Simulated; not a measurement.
Input, command and steps of a relaxation.

```yaml
crystal:
  lattice:
    - [5.2938031678, -5.0692316625, -5.1009636594]
    - [-5.2938031678, -5.0692316625, 5.1009636594]
    - [-5.2938031678, 5.0692316625, -5.1009636594]
  atoms:
    - { symbol: Hf, position: [0.7408809057, 0.3455717218, 0.3646620644] }
    - { symbol: Hf, position: [0.248567234, 0.3514847164, 0.8666622822] }
    - { symbol: Hf, position: [0.2346088013, 0.8480452435, 0.3612856774] }
    - { symbol: Hf, position: [0.7433761991, 0.8395923165, 0.8644387498] }
    - { symbol: Hf, position: [0.4922577288, 0.131699967, 0.8988242734] }
    - { symbol: Hf, position: [0.9990644829, 0.1374774556, 0.3997730307] }
    - { symbol: Hf, position: [1.0333222169, 0.6368788912, 0.9055966145] }
    - { symbol: Hf, position: [0.4840285008, 0.6296861538, 0.3929626326] }
    - { symbol: Hf, position: [0.5202773984, 0.8716931628, 0.1156198831] }
    - { symbol: Hf, position: [0.0069343029, 0.8686143435, 0.6152185724] }
    - { symbol: Hf, position: [0.0029544566, 0.3608073256, 0.1103628569] }
    - { symbol: Hf, position: [0.5122023747, 0.3565936268, 0.6122065457], spin: 0.167 }
    - { symbol: Hf, position: [0.258738059, 0.6502046947, 0.6407538955] }
    - { symbol: Hf, position: [0.7585861234, 0.6519905193, 0.1579728292] }
    - { symbol: Hf, position: [0.7571071227, 0.1328511268, 0.6444705796] }
    - { symbol: Hf, position: [0.2604309445, 0.1516607951, 0.1475765892] }
    - { symbol: O, position: [0.7688125563, 0.2777755718, 0.1265575002] }
    - { symbol: O, position: [0.2735479172, 0.2820602109, 0.6309129684], spin: 0.167 }
    - { symbol: O, position: [0.2846781363, 0.788660299, 0.1382122466] }
    - { symbol: O, position: [0.7657564287, 0.7992610035, 0.6145559029] }
    - { symbol: O, position: [0.5174503922, 0.3895344453, 1.0138200286], spin: 0.167 }
    - { symbol: O, position: [0.0215894869, 0.3984752322, 0.4911601215] }
    - { symbol: O, position: [0.0306575155, 0.9021926741, 1.0017580598] }
    - { symbol: O, position: [0.5106552763, 0.8948997439, 0.4857495108] }
    - { symbol: O, position: [0.517817775, 0.8977392497, 0.8884376125] }
    - { symbol: O, position: [0.0175074843, 0.9019335294, 0.3938992515] }
    - { symbol: O, position: [0.0178523638, 0.396085193, 0.8903927282] }
    - { symbol: O, position: [0.5243596123, 0.4051476991, 0.3893888881] }
    - { symbol: O, position: [0.2719216897, 0.8862033336, 0.6209232658] }
    - { symbol: O, position: [0.7846416269, 0.900642353, 0.1327777645] }
    - { symbol: O, position: [0.7591536878, 0.3476742585, 0.600916618] }
    - { symbol: O, position: [0.2668750602, 0.3851974538, 0.1215363507] }
    - { symbol: O, position: [0.2292143313, 0.091765004, 0.8711437459] }
    - { symbol: O, position: [0.7365073596, 0.0881335565, 0.3686149398] }
    - { symbol: O, position: [0.7658373362, 0.6048316989, 0.7942519379], spin: 0.167 }
    - { symbol: O, position: [0.2201740035, 0.5952118747, 0.3630402168] }
    - { symbol: O, position: [0.4806881416, 0.1085454695, 0.1414727484] }
    - { symbol: O, position: [0.9895818425, 0.1221465757, 0.6449191744] }
    - { symbol: O, position: [0.9763282615, 0.6191994316, 0.1270351915] }
    - { symbol: O, position: [0.475272405, 0.6209437611, 0.6262946294] }
    - { symbol: O, position: [0.3147013961, 0.5985346755, 0.8706547154], spin: 0.167 }
    - { symbol: O, position: [0.8467311645, 0.5993008512, 0.3836875318] }
    - { symbol: O, position: [0.8389577744, 0.0965708743, 0.8810872514] }
    - { symbol: O, position: [0.3280647102, 0.0961914049, 0.3721141534] }
    - { symbol: O, position: [0.0859825808, 0.7184148855, 0.7359155293] }
    - { symbol: O, position: [0.5809795012, 0.7122066856, 0.23440629] }
    - { symbol: O, position: [0.5917411504, 0.2130956144, 0.7468770217] }
    - { symbol: O, position: [0.0963028146, 0.2251076232, 0.247531469] }
    - { symbol: "N", position: [0.6523213637, 0.5714657025, 0.8809008922], spin: 0.167 }
  host:
    lattice:
      - [5.2938031678, 0.0, 0.0]
      - [0.0, 5.0692316625, 0.0]
      - [0.0, 0.0, 5.1009636594]
    atoms:
      - { symbol: Hf, position: [0.0326151844, 0.2662882285, 0.2399855738] }
      - { symbol: Hf, position: [0.4673848156, 0.2662882285, 0.7399855738] }
      - { symbol: Hf, position: [0.5326151844, 0.7337117715, 0.2399855738] }
      - { symbol: Hf, position: [0.9673848156, 0.7337117715, 0.7399855738] }
      - { symbol: O, position: [0.3653937043, 0.0675957314, 0.3831526594] }
      - { symbol: O, position: [0.1346062957, 0.0675957314, 0.8831526594] }
      - { symbol: O, position: [0.7291834363, 0.4628124111, 0.4898617668] }
      - { symbol: O, position: [0.7708165637, 0.4628124111, 0.9898617668] }
      - { symbol: O, position: [0.2708165637, 0.5371875889, 0.9898617668] }
      - { symbol: O, position: [0.2291834363, 0.5371875889, 0.4898617668] }
      - { symbol: O, position: [0.8653937043, 0.9324042686, 0.3831526594] }
      - { symbol: O, position: [0.6346062957, 0.9324042686, 0.8831526594] }
total_charge: -2
basis:
  ecutwfc: 420
  xc_grid: 2
kpoints:
  mp_grid: { grid: [2, 2, 2], shift: [0.5, 0.5, 0.5] }
hamiltonian:
  xc: pbe
scf:
  occupations: { method: gaussian, width: 0.01 }
output:
  forces: true
  stress: false
  eigenvalues: true
  populations: true
  charged_corrections:
    defect_position: [0.5, 0.5, 0.83333333]
    epsilon: [[21.1335, 0.0, 0.0], [0.0, 26.9551, 0.0], [0.0, 0.0, 24.4135]]
  write_density: true
  write_potential: true
  elf: true
  volumetric_format: npy
magnetization:
  spin_polarized: true
relax:
  adjacent_minimum: "off"
  f_tol: 0.025
  max_steps: 45
```

```bash
dft run input.yaml --threads 4 --pin off --max-ram 10240MiB --backend cpu --events-out ev --progress --plain --runs-dir out
```

Level of theory: DFT PBE, scalar-relativistic, plane waves, PAW.

The cell holds a point defect: N interstitial, charge −2.

Of 10 frames 4 are shown, positions in Å and forces in eV/Å; the SCF threshold varies from step to step.

```xyz
49
Lattice="5.2938 -5.0692 -5.1010 -5.2938 -5.0692 5.1010 -5.2938 5.0692 -5.1010" Properties=species:S:1:pos:R:3:forces:R:3 pbc="T T T" step=1 free_energy_over_end_meV_per_atom=33.80
Hf    0.1622   -3.6589   -3.8766   -0.0420   -0.0903    0.1074
Hf   -5.1328    1.3515   -3.8958   -0.0040   -0.3942   -0.3054
Hf   -5.1600   -3.6568    1.2862    0.0655    0.1061    0.0830
Hf   -5.0855   -3.6424   -3.9187    0.1517    0.5358   -0.3366
Hf   -2.8495    1.3934   -6.4241   -0.2743    0.0753    0.0006
Hf    2.4448   -3.7349   -6.4342    0.1185    0.1889    0.1368
Hf   -2.6954   -3.8760   -6.6417   -0.1175    0.0834    0.2207
Hf   -2.8514   -3.6537   -1.2615    0.2071   -0.1832    0.0877
Hf   -2.4724   -6.4701    1.2028    0.5464    0.1103   -0.3336
Hf   -7.8184   -1.3197    1.2572    0.1960    0.1303   -0.0403
Hf   -2.4786   -1.2845    1.2624   -0.0599   -0.0590    0.0084
Hf   -2.4171   -1.3007   -3.9166   -0.2905   -0.2618   -0.2823
Hf   -5.4644   -1.3595   -1.2716   -0.1800    0.0257   -0.0829
Hf   -0.2720   -6.3497   -1.3496    0.2345   -0.0960    0.6955
Hf   -0.1070   -1.2444   -6.4717    0.0145    0.0217    0.0520
Hf   -0.2054   -1.3409   -1.3076    0.0851   -0.1429   -0.0681
O     1.9295   -4.6638   -3.1503    0.0300   -0.0802   -0.0540
O    -3.3850    0.3817   -3.1748    0.0069    0.0264    0.1070
O    -3.3997   -4.7404    1.8658   -0.1264    0.0513   -0.0250
O    -3.4307   -4.8181   -2.9639   -0.0222   -0.0833   -0.0014
O    -4.6898    0.5416   -5.8240    0.1933    0.3315   -0.0531
O    -4.5953    0.3604   -0.5829    0.0399    0.0566   -0.0226
O    -9.9168    0.3493   -0.6643   -0.0656   -0.0884    0.0233
O    -4.6056   -4.6627   -0.5178   -0.1184   -0.0441    0.0157
O    -6.7144   -2.6721   -2.5939    0.1253   -0.0614    0.1024
O    -6.7672   -2.6641    2.5022   -0.1114   -0.1593   -0.1015
O    -6.7159    2.4153   -2.6125    0.0737    0.0960   -0.0344
O    -1.4303   -2.7380   -2.5944    0.0477   -0.0491   -0.0233
O    -6.5389   -2.7232   -0.0339   -0.0009   -0.0888    0.0175
O    -1.3170   -7.8700   -0.0856   -0.2921   -0.4138   -0.0416
O    -1.0028   -2.5646   -5.1642    0.0541    0.0386   -0.0441
O    -1.2698   -2.6894   -0.0164    0.0289    0.0517    0.0560
O    -3.8840    2.7889   -5.1448   -0.0543    0.1682    0.0309
O     1.4810   -2.3117   -5.1876   -0.1943   -0.0169   -0.1452
O    -3.3523   -2.9220   -4.8727    0.9273   -1.1110   -0.0737
O    -3.9072   -2.2930    0.0612   -0.0263    0.0539    0.0470
O     1.2211   -2.2698   -2.6199   -0.0246    0.0589   -0.0395
O     1.1780   -2.3664   -7.7145   -0.0109    0.0210    0.0353
O     1.2181   -7.4441   -2.4697    0.1876   -0.0571   -0.1427
O    -4.0866   -2.3821   -2.4516    0.0191   -0.0081    0.0636
O    -6.1116   -0.2159   -2.9934    0.0208    0.1823    0.3266
O    -0.7213   -5.3853   -3.2193   -0.0387    0.1794   -0.1959
O    -0.7343   -0.2760   -8.2813   -0.0421   -0.1062    0.0340
O    -0.7424   -0.2643   -3.0809    0.0251    0.0765    0.0175
O    -7.2438   -0.3472   -0.5279    0.0583   -0.1783    0.0741
O    -1.9356   -5.3672   -0.5263   -0.4720    0.2705   -0.0484
O    -1.9493   -0.2938   -5.7412    0.1319   -0.1042   -0.0147
O    -1.9923   -0.3745   -0.6056   -0.0408   -0.0244    0.0118
N    -4.2353   -1.7382   -4.9059   -0.9801    0.9621    0.1554
49
Lattice="5.2938 -5.0692 -5.1010 -5.2938 -5.0692 5.1010 -5.2938 5.0692 -5.1010" Properties=species:S:1:pos:R:3:forces:R:3 pbc="T T T" step=4 free_energy_over_end_meV_per_atom=13.14
Hf    0.1788   -3.6545   -3.8739   -0.0535    0.1798   -0.2791
Hf   -5.1143    1.2938   -3.9436    0.2870    0.6861    0.8308
Hf   -5.1467   -3.6497    1.3319   -0.1056   -0.4486   -0.0907
Hf   -5.0318   -3.5993   -3.9719    0.3888   -0.5509    0.0619
Hf   -2.8557    1.4318   -6.4513    0.6869   -0.0823    0.0087
Hf    2.4276   -3.7423   -6.4302   -0.3294   -0.4467   -0.2667
Hf   -2.6549   -3.9070   -6.6383    0.2651    0.2796    0.0340
Hf   -2.8603   -3.6382   -1.2529   -0.6438    0.8375   -0.3802
Hf   -2.3733   -6.4507    1.1539   -1.3546   -0.3767    0.8835
Hf   -7.7865   -1.3124    1.2831   -0.4100   -0.1129   -0.0114
Hf   -2.4588   -1.2892    1.2673    0.3458    0.1734    0.0932
Hf   -2.4702   -1.3505   -3.9855   -0.0281   -0.1162   -0.1571
Hf   -5.4771   -1.3703   -1.2326    0.3392   -0.1865    0.1999
Hf   -0.2801   -6.3474   -1.2609    0.2266   -0.1609   -1.7184
Hf   -0.0905   -1.2231   -6.5000    0.0050    0.0225   -0.1817
Hf   -0.2035   -1.3684   -1.3485   -0.2371    0.5138    0.1853
O     1.9553   -4.6567   -3.1766   -0.1211    0.2742    0.0969
O    -3.3947    0.3416   -3.1659   -0.1324    0.1894   -0.2557
O    -3.4004   -4.7544    1.8542    0.0684   -0.1481   -0.2463
O    -3.4475   -4.8410   -2.9359    0.0240    0.0298    0.1889
O    -4.6854    0.6449   -5.9170   -0.4573   -0.5207   -0.0472
O    -4.5941    0.3615   -0.5678   -0.0156   -0.0152    0.1456
O    -9.9200    0.3127   -0.6945   -0.0677    0.1722   -0.1890
O    -4.6457   -4.6339   -0.5088    0.2223    0.0962   -0.0248
O    -6.6547   -2.6626   -2.5893   -0.3451    0.3492   -0.2422
O    -6.7695   -2.6868    2.5175    0.3123    0.3807    0.1837
O    -6.6852    2.4238   -2.6250   -0.2840    0.0746    0.0022
O    -1.4349   -2.7550   -2.6222    0.0534    0.0711    0.1485
O    -6.5429   -2.7607   -0.0062   -0.0714    0.1438   -0.0737
O    -1.3824   -7.9967   -0.0875    0.4801    0.9345    0.2807
O    -0.9551   -2.5498   -5.1858    0.0346    0.0494    0.1480
O    -1.2592   -2.6957   -0.0184   -0.1687   -0.2634   -0.1369
O    -3.8810    2.8370   -5.1466    0.0624   -0.4559   -0.0986
O     1.4807   -2.2747   -5.2166    0.5223    0.1047    0.2266
O    -3.2198   -3.0636   -4.8695    0.3615   -0.5526    0.2450
O    -3.9164   -2.2824    0.0976   -0.0338   -0.1036   -0.0489
O     1.2586   -2.2333   -2.6670    0.1342   -0.2310    0.1782
O     1.1750   -2.3930   -7.7390    0.0743   -0.1910   -0.0826
O     1.2598   -7.4352   -2.4384   -0.4936    0.2437    0.3654
O    -4.0831   -2.3800   -2.4124    0.2036   -0.1035    0.0539
O    -6.1692   -0.0993   -2.8155   -0.1501   -0.2925   -0.8492
O    -0.7190   -5.3550   -3.2050   -0.0095   -0.3245    0.1389
O    -0.7141   -0.2642   -8.3156   -0.1124    0.0073    0.0171
O    -0.7768   -0.2709   -3.1073    0.1145   -0.0941   -0.0212
O    -7.2342   -0.4031   -0.5011   -0.0594    0.0542    0.0522
O    -2.0312   -5.3435   -0.5714    1.4983   -1.0402    0.4853
O    -1.9705   -0.3083   -5.7931   -0.4601    0.0892    0.0830
O    -2.0138   -0.4161   -0.6357    0.0765   -0.0511   -0.0283
N    -4.4820   -1.5963   -4.7342   -0.6446    0.9147    0.0938
49
Lattice="5.2938 -5.0692 -5.1010 -5.2938 -5.0692 5.1010 -5.2938 5.0692 -5.1010" Properties=species:S:1:pos:R:3:forces:R:3 pbc="T T T" step=7 free_energy_over_end_meV_per_atom=1.42
Hf    0.1647   -3.6353   -3.8876    0.0269   -0.0190   -0.2216
Hf   -5.1295    1.2843   -3.9370    0.1530    0.3248    0.2560
Hf   -5.1563   -3.6703    1.3580   -0.0320   -0.1550   -0.1974
Hf   -5.0159   -3.5692   -4.0033   -0.2919   -0.4467    0.1429
Hf   -2.8429    1.4215   -6.4514    0.3302    0.1590    0.0048
Hf    2.4386   -3.7568   -6.4508    0.0079   -0.2178   -0.0750
Hf   -2.6612   -3.8579   -6.5910    0.0670   -0.0397   -0.1841
Hf   -2.8479   -3.6393   -1.2289   -0.4122    0.2559    0.0824
Hf   -2.4502   -6.4554    1.1955   -0.2939   -0.1167    0.1875
Hf   -7.8218   -1.3149    1.2585   -0.0401   -0.2021    0.0039
Hf   -2.4631   -1.2735    1.2769    0.1114    0.0104   -0.0826
Hf   -2.4757   -1.3791   -4.0540    0.2706    0.2220    0.3834
Hf   -5.4783   -1.3828   -1.2430    0.2691   -0.0812    0.1626
Hf   -0.2597   -6.3129   -1.3280   -0.0770   -0.3032   -0.4192
Hf   -0.0392   -1.1847   -6.5547   -0.0755    0.0935   -0.1470
Hf   -0.2245   -1.3519   -1.3421   -0.1707    0.2349    0.1312
O     1.9444   -4.6335   -3.2005   -0.1676    0.1633    0.1330
O    -3.3693    0.3520   -3.2096   -0.0492    0.0041   -0.1346
O    -3.4033   -4.7322    1.8884    0.1591   -0.1510   -0.0276
O    -3.4997   -4.9479   -2.8000    0.0665    0.0650    0.0176
O    -4.6884    0.6420   -5.9319   -0.1969   -0.2409   -0.0848
O    -4.6033    0.3585   -0.5835   -0.0608    0.0543    0.0298
O    -9.9580    0.3632   -0.7406    0.1144    0.1686    0.0570
O    -4.6198   -4.6561   -0.4417    0.1125   -0.0049   -0.1193
O    -6.6960   -2.6481   -2.5910   -0.1738    0.1054   -0.0916
O    -6.7735   -2.6342    2.5187    0.0644    0.0422    0.0294
O    -6.7133    2.4426   -2.6067    0.0111   -0.1068   -0.0008
O    -1.4412   -2.7500   -2.5978    0.0790   -0.0147   -0.0578
O    -6.5436   -2.7667   -0.0099   -0.0241   -0.0005    0.0110
O    -1.3440   -7.9234   -0.0920    0.2995    0.2549    0.0765
O    -0.9223   -2.4867   -5.1955   -0.0303    0.0045    0.0864
O    -1.2650   -2.6802   -0.0035   -0.0704   -0.1707   -0.1065
O    -3.8864    2.8316   -5.1584   -0.0093   -0.1961   -0.0773
O     1.5210   -2.2908   -5.2386    0.1254    0.0991    0.1887
O    -3.1251   -3.2303   -4.7328   -0.0732    0.0858    0.1614
O    -3.9189   -2.2909    0.1105    0.0022   -0.0134    0.0351
O     1.2265   -2.2462   -2.6529    0.0699   -0.0263   -0.0467
O     1.1589   -2.4421   -7.7496    0.0221   -0.0007   -0.0409
O     1.2411   -7.4198   -2.4134   -0.1999    0.1571    0.1990
O    -4.0892   -2.4196   -2.3865    0.0302   -0.1004   -0.1321
O    -6.1329   -0.1682   -2.9216   -0.0834   -0.1129   -0.0755
O    -0.7454   -5.3527   -3.2485    0.0407    0.0089    0.0759
O    -0.7287   -0.2511   -8.3452    0.1602    0.1501    0.0714
O    -0.7884   -0.2788   -3.1024   -0.0269   -0.0332   -0.0468
O    -7.2502   -0.4228   -0.5558   -0.0550    0.0686    0.0158
O    -1.8962   -5.3318   -0.4798    0.1300   -0.0699    0.0163
O    -1.9859   -0.3179   -5.8404   -0.1645    0.0070    0.0572
O    -2.0203   -0.4105   -0.6277    0.0210    0.0482   -0.0364
N    -4.4710   -1.5471   -4.7300    0.0342    0.0362   -0.2107
49
Lattice="5.2938 -5.0692 -5.1010 -5.2938 -5.0692 5.1010 -5.2938 5.0692 -5.1010" Properties=species:S:1:pos:R:3:forces:R:3 pbc="T T T" step=10 free_energy_over_end_meV_per_atom=0.00
Hf    0.1629   -3.6325   -3.8972    0.0032    0.0070   -0.0062
Hf   -5.1327    1.2982   -3.9271    0.0004   -0.0011    0.0081
Hf   -5.1530   -3.6780    1.3431    0.0045   -0.0027   -0.0046
Hf   -5.0246   -3.5784   -4.0065   -0.0104   -0.0008    0.0093
Hf   -2.8427    1.4229   -6.4459    0.0098   -0.0039   -0.0022
Hf    2.4427   -3.7550   -6.4556   -0.0040   -0.0021    0.0001
Hf   -2.6785   -3.8320   -6.5591    0.0140   -0.0031   -0.0099
Hf   -2.8631   -3.6372   -1.2268   -0.0093    0.0074    0.0152
Hf   -2.4698   -6.4472    1.2115   -0.0082    0.0020    0.0022
Hf   -7.8216   -1.3210    1.2511    0.0006   -0.0063    0.0051
Hf   -2.4691   -1.2746    1.2828   -0.0004   -0.0027    0.0006
Hf   -2.4595   -1.3782   -4.0297   -0.0025    0.0064    0.0056
Hf   -5.4719   -1.3783   -1.2503    0.0048   -0.0073   -0.0019
Hf   -0.2736   -6.3284   -1.3417   -0.0031   -0.0014    0.0044
Hf   -0.0398   -1.1704   -6.5683   -0.0023   -0.0044    0.0004
Hf   -0.2326   -1.3411   -1.3298    0.0062    0.0073    0.0041
O     1.9266   -4.6339   -3.1895   -0.0016    0.0006   -0.0011
O    -3.3710    0.3530   -3.2163    0.0013    0.0042    0.0047
O    -3.3894   -4.7269    1.9023   -0.0045   -0.0010    0.0017
O    -3.5050   -4.9690   -2.7786   -0.0003    0.0006   -0.0067
O    -4.7017    0.6171   -5.9202   -0.0052   -0.0075    0.0026
O    -4.6125    0.3695   -0.5960    0.0019    0.0046    0.0009
O    -9.9481    0.3822   -0.7317   -0.0032   -0.0013   -0.0030
O    -4.6111   -4.6540   -0.4431    0.0021    0.0022    0.0014
O    -6.7214   -2.6492   -2.5931   -0.0003    0.0001    0.0016
O    -6.7753   -2.6442    2.5073    0.0011    0.0039    0.0000
O    -6.7127    2.4319   -2.6068    0.0011    0.0025   -0.0026
O    -1.4310   -2.7418   -2.5869    0.0001   -0.0042   -0.0025
O    -6.5408   -2.7609   -0.0133   -0.0029    0.0015   -0.0019
O    -1.3185   -7.8886   -0.0966    0.0122    0.0077   -0.0025
O    -0.9248   -2.4692   -5.1961    0.0002    0.0033    0.0015
O    -1.2795   -2.6818   -0.0066   -0.0001    0.0026   -0.0055
O    -3.8952    2.8160   -5.1588   -0.0016    0.0005   -0.0032
O     1.5300   -2.3000   -5.2225   -0.0043   -0.0062   -0.0003
O    -3.0936   -3.2733   -4.6613   -0.0020    0.0019    0.0069
O    -3.9193   -2.2797    0.1022    0.0005   -0.0002    0.0000
O     1.2149   -2.2431   -2.6473   -0.0049   -0.0042   -0.0010
O     1.1629   -2.4386   -7.7463    0.0013    0.0024    0.0019
O     1.2275   -7.4157   -2.4276   -0.0052    0.0032   -0.0080
O    -4.1020   -2.4250   -2.4050    0.0030   -0.0043    0.0057
O    -6.1048   -0.2066   -2.9630   -0.0039    0.0010    0.0066
O    -0.7516   -5.3548   -3.2609   -0.0060   -0.0047    0.0006
O    -0.7301   -0.2430   -8.3402    0.0012   -0.0010    0.0016
O    -0.7835   -0.2729   -3.0924    0.0031   -0.0037    0.0040
O    -7.2599   -0.4241   -0.5807    0.0038   -0.0030   -0.0015
O    -1.9049   -5.3306   -0.4808    0.0033   -0.0023   -0.0028
O    -1.9802   -0.3049   -5.8320    0.0019    0.0035   -0.0040
O    -2.0145   -0.3919   -0.6152    0.0025    0.0008   -0.0039
N    -4.4027   -1.5828   -4.8070    0.0023    0.0024   -0.0214
```

It took 7.3 min on 4 threads of AMD EPYC 9B45 (Zen 5), with other jobs on the host, peak memory 4.3 GiB.

Spin-orbit coupling is left out, which matters for the bands of heavy elements.